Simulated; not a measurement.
## SCF settings and convergence: NiS$_{2}$

We look at NiS$_{2}$: an experimental structure (space group Pa-3), with 12 atoms per cell. Source: COD entry 1544739; the sample's temperature and pressure aren't taken into account, and it need not be the stable phase.

```
CELL_PARAMETERS angstrom
5.61960 0.00000 0.00000
0.00000 5.61960 0.00000
0.00000 0.00000 5.61960
ATOMIC_POSITIONS crystal
Ni 0.00000 0.00000 0.00000
Ni 0.50000 0.00000 0.50000
Ni 0.50000 0.50000 0.00000
Ni 0.00000 0.50000 0.50000
S 0.39380 0.39380 0.39380
S 0.10620 0.60620 0.89380
S 0.89380 0.10620 0.60620
S 0.60620 0.89380 0.10620
S 0.60620 0.60620 0.60620
S 0.89380 0.39380 0.10620
S 0.10620 0.89380 0.39380
S 0.39380 0.10620 0.89380
```

Atoms are numbered from 1 in the order listed.

All numbers below come from an electronic-structure code, DFT, PBE, PAW, plane waves, scalar-relativistic.

| Setting | Value |
| --- | --- |
| Plane-wave cutoff | 420 eV |
| k-point mesh | 4×4×4 (Γ-centred) |
| Occupations | Gaussian smearing, 0.1 eV |
| Valence electrons | 120 |
| Spin | collinear, starting moments Ni1 2.00, Ni2 2.00, Ni3 2.00, Ni4 2.00 μB |

Moments by site are taken inside atomic spheres; the rest lies between them.

The starting density is a sum of atomic densities. β is the mixing step of the charge; the magnetisation has a step of its own, which the program sets unless it is named.

A small moment in a metal is sensitive to the mesh and the smearing. Only one magnetic start was run, with no search, so the state need not be the lowest.

Launched as:
```sh
dft run input.yaml --threads 2 --pin off --max-ram 5120MiB --backend cpu --events-out ev --progress --plain --runs-dir out
```

Machine: 2 threads of Arm Neoverse V1 (shared host).

One run per row. The search for lower states is off throughout, and rows that name a mixer don't switch to direct minimisation unless they say so. “A, then B” is a new run with the settings A changed by B. Counts include iterations that the program adds to test a close or to solve more bands, and some failed runs stop two short of their limit.

```tsv
settings	iteration limit	outcome	wall time (s)	result against the default run
default SCF settings	default	converged in 14 iterations	22	reference
iteration limit 10	10	not converged after 10 iterations	12	cut off early
iteration limit 10, then iteration limit raised to 200	200	converged in 14 iterations	16	the same free energy
Fermi–Dirac width 0.001 eV, no switch to direct minimisation	100	converged in 21 iterations	22	free energy shifted by +2.6 meV/atom, zero-width estimate shifted by +0.6 meV/atom, forces change by up to 0.059 eV/Å, pressure 0.8 GPa against 0.6, moments Ni1 0.39, Ni2 0.39, Ni3 0.39, Ni4 0.39 μB against Ni1 0.21, Ni2 0.21, Ni3 0.21, Ni4 0.21
Broyden, β 0.4, magnetisation mixing 0.4	100	converged in 17 iterations	19	the same free energy
linear mixing, β 1.0, Kerker	100	not converged after 100 iterations	510	cycles
linear mixing, β 1.0, Kerker, then β lowered to 0.25	100	not converged after 100 iterations	70	slow
linear mixing, β 1.0, Kerker, then preconditioner removed	100	cut off at the time limit after 53 iterations	670	cycles
linear mixing, β 1.0, Kerker, then mixing history raised to 8	100	converged in 27 iterations	36	the same free energy
linear mixing, β 1.0, Kerker, then a switch to direct minimisation allowed after 20 iterations, with a limit of 100	100	converged in 59 iterations	400	the same free energy
Broyden, β 1.0, history 3, no preconditioner	100	converged in 71 iterations	90	the same free energy
cutoff 30 eV	100	input refused	0.06	inconsistent input (basis.ecutwfc, kpoints): the smallest per-k basis holds n_pw = 56 plane waves (k-point 6, counted from 0 among those solved) but the deck needs at least 64 band(s) per channel, [...]
Fermi–Dirac width 0.003 eV, no switch to direct minimisation	100	converged in 93 iterations	110	free energy shifted by +2.0 meV/atom, zero-width estimate unchanged, forces change by up to 0.057 eV/Å
linear mixing, β 0.2, no preconditioner	100	not converged after 100 iterations	91	slow
Broyden, β 0.7, history 4, no preconditioner	100	converged in 28 iterations	39	the same free energy
```

With the default settings (MSR1 mixing, preconditioner Kerker) the run converges, ferromagnetic, site moments Ni1 0.21, Ni2 0.21, Ni3 0.21, Ni4 0.21 μB, total 1.16 μB per cell, no gap on the k-mesh. At the default threshold and band count the same state takes 14 iterations at best (“default SCF settings”) and 71 at worst (“Broyden, β 1.0, history 3, no preconditioner”). 6 of 15 runs gave no result.
